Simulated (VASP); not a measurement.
# Si: an input that fails (relaxed cell and band gap)

Si, Fd-3m (no. 227), 2 atoms in the cell.

INCAR:
```
ALGO = Normal
EDIFF = 1E-7
EDIFFG = -0.005
ENCUT = 600
GGA = LIBXC
GGA_COMPAT = False
IBRION = 2
ISIF = 3
ISMEAR = 0
LASPH = True
LCHARG = False
LIBXC1 = GGA_X_PBEE
LIBXC2 = GGA_C_PBE
LREAL = False
LWAVE = False
NELM = 80
NSW = 20
PREC = Accurate
SIGMA = 0.02
```

KPOINTS:
```
k-points
0
Gamma
  7 7 7
```

POSCAR:
```
Si
1.0
    0.0000000000      2.7218511865      2.7218511865
    2.7218511865      0.0000000000      2.7218511865
    2.7218511865      2.7218511865      0.0000000000
Si
2
Direct
    0.5000000000      0.5000000000      0.5000000000
    0.7500000000      0.7500000000      0.7500000000
```

Commands:
```
cat potpaw_PBE.64/Si/POTCAR > POTCAR
mpirun -np 1 vasp_std > vasp.out
```

VASP stops with:
```
One of the selected functionals for Libxc does not exist. Either you mistyped the name or your installed version of Libxc is not recent enough to include this functional. ---->  I REFUSE TO CONTINUE WITH THIS SICK JOB ... BYE!!! <----
```

Cause: misspelt functional name under LIBXC1.

Run time: the VASP run behind this (2 atoms in its input) lasted 1.1 s of wall time on one MPI rank of AMD EPYC 7571. The host was shared with other jobs.
